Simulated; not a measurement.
# TlPd3, space group I4/mmm: a surface slab

Program: an electronic-structure code through its Python package.

The script reads `POSCAR`:
```text
TlPd3
1.0
  -2.07300000    2.07300000    3.74850000
   2.07300000   -2.07300000    3.74850000
   2.07300000    2.07300000   -3.74850000
Tl Pd
1 3
Direct
   0.00000000    0.00000000    0.00000000
   0.75000000    0.25000000    0.50000000
   0.25000000    0.75000000    0.50000000
   0.50000000    0.50000000    0.00000000
```

Notebook, run cell by cell (the value of a cell's last expression is shown):

```python
import warnings

import dft as az
from ase.build import surface
from ase.io import read
import numpy as np
```

```python
SETTINGS = {
    'xc': 'lda',
    'occupations': 'fermi_dirac',
}
```

```python
warnings.simplefilter('ignore', az.DeckWarning)

atoms = read('POSCAR', format='vasp')
# Miller indices count the vectors of the cell as typed
slab = surface(atoms, (1, 0, 0), 2, vacuum=8.0)
slab.pbc = (True, True, False)
```

```python
print(slab.get_chemical_formula(), 'area {:.3f} A^2, cell height {:.2f} A'.format(np.linalg.norm(np.cross(slab.cell[0], slab.cell[1])), slab.cell[2, 2]))
```

    Pd6Tl2 area 17.759 A^2, cell height 22.35 A

```python
def settings(structure):
    return (
        az.Crystal.from_ase(structure).calculation()
        .functional(SETTINGS['xc'])
        .basis(17 * az.Ha)
        .occupations(SETTINGS['occupations'], width=150 * az.meV)
    )
```

```python
calc = settings(slab).kpoints(5, 5, 1).potential().forces()
res = calc.run(threads=1, backend='cpu')
summary = res.report
```

    RunWarning: The output density's exchange-correlation potential varies sharply where the density is thin. Do not read a vacuum level from v_tot or v_xc, or from such a field of the output density. On a cell that repeats whose density bears no net charge and no dipole along the vacuum's axis use v_es (v_loc + v_h of [...]

```python
summary['n_electrons']
```

    134.0

```python
print(f'slab free energy {summary["free_energy_ev"]:.4f} eV, Fermi level {summary["fermi_energy_ev"]:.3f} eV')
```

    slab free energy -63358.5767 eV, Fermi level -4.759 eV

```python
# two faces, so half the excess energy for each
bulk = settings(atoms).kpoints(8, 8, 8).run(threads=1, backend='cpu').report
excess = summary['free_energy_ev'] - bulk['free_energy_ev'] * len(slab) / len(atoms)
area = np.linalg.norm(np.cross(slab.cell[0], slab.cell[1]))
print(f'mean surface energy {excess / (2 * area) * 16.02177:.3f} J/m^2 ({1000 * excess / (2 * area):.1f} meV/A^2)')

v = res.potential()
profile = (v.v_es_ev + (0 if v.v_field_ev is None else v.v_field_ev)).mean(axis=(0, 1))
height = res.lattice.cell_ang[2][2]
print('z (A)   planar potential less the Fermi level (eV)')
for i in range(0, len(profile), max(len(profile) // 24, 1)):
    print(f'{i * height / len(profile):6.2f} {profile[i] - summary["fermi_energy_ev"]:9.3f}')
```

    mean surface energy 1.852 J/m^2 (115.6 meV/A^2)
    z (A)   planar potential less the Fermi level (eV)
      0.00     4.432
      1.49     4.432
      2.97     4.432
      4.46     4.430
      5.95     4.308
      7.43    -2.135
      8.92    -8.373
     10.41    -8.113
     11.90    -8.639
     13.38    -7.011
     14.87    -0.413
     16.36     5.000
     17.84     5.084
     19.33     5.085
     20.82     5.085
     22.30     5.085
     23.79     5.085
     25.28     5.085
     26.77     5.085
     28.25     5.085
     29.74     4.554
     31.23     4.432
     32.71     4.432
     34.20     4.432
     35.69     4.432

Reading the output:
- Absolute energies stand on the zero of these potentials, so only differences at equal settings mean something. A total without «per atom» is that of the whole cell that was run.
- The run is spin-unpolarised.
- The zero of the levels is a convention of the potentials, so an absolute Fermi energy is no work function.
- A Fermi-Dirac width this large means warm electrons, whose thermal share enters the free energy.
- Spin-orbit coupling, which matters for elements this heavy, is left out.
- The starting cell is as deposited in a crystallographic database; the results hold for this polymorph, which needn't be the stable one.
- Warnings are shown shortened and without file and line.
- The slab is thin and cut from the structure as given; a cut can leave two unlike or polar faces, and the surface energy is then their mean. Miller indices refer to the vectors of the cell as typed, and the lattice isn't relaxed for this functional, so relaxation and surface energy can hold strain.
- The script silences the warnings on its input, which a real study should read.
- Finished in 120 s on 1 thread of Arm Neoverse V1 (shared host), peak memory 1.1 GiB.
